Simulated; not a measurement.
## Two states of NaTiS2

```xyz
8
Lattice="0.0000 2.0128 13.7881 3.4862 0.0000 0.0000 0.0000 -2.0128 6.8940" Properties=species:S:1:pos:R:3 pbc="T T T"
Ti    0.0000    0.0000    0.0000
Ti    1.7431    1.0064    6.8940
Na    1.7431   -1.0064    3.4470
Na    0.0000    0.0000   10.3411
S     0.0000    0.0000    5.6669
S     1.7431    1.0064   12.5609
S     1.7431   -1.0064    8.1212
S     0.0000    0.0000   15.0152
```

Method: r2SCAN; PAW, plane waves to 500 eV, 3×5×6 Γ-centred mesh, fermi-dirac occupations (width 0.0614 eV), atoms fixed.

State A: no moments (collinear spin). State B: Ti1 up, Ti2 up (collinear spin).

Which state is lower, and how do they differ?

State B is lower by 11.3 meV an atom at zero smearing; in free energy at this smearing B lies -9.4 meV an atom from A.

| state | free energy (meV/atom) | largest moment in a small sphere (μB) | net moment (μB/cell) | gap on mesh (eV) | pressure (GPa) | largest force (eV/Å) |
| --- | --- | --- | --- | --- | --- | --- |
| A | 9.4 | 0.00 | 0.00 | metal | 9.7 | 3.19 |
| B | 0.0 | 0.66 | 1.95 | metal | 10.8 | 3.10 |

Origin: a database entry at a rescaled volume. Caveats: forces this large suggest misplaced atoms in the database entry; the k mesh is coarse if the cell is a metal; atoms or cell far from equilibrium.

Timing: of two timed runs behind this (inputs of 8 atoms), the shorter took 4.2 min of wall time and the longer 9.7 min, on one thread (processor not recorded). The program was a development build.
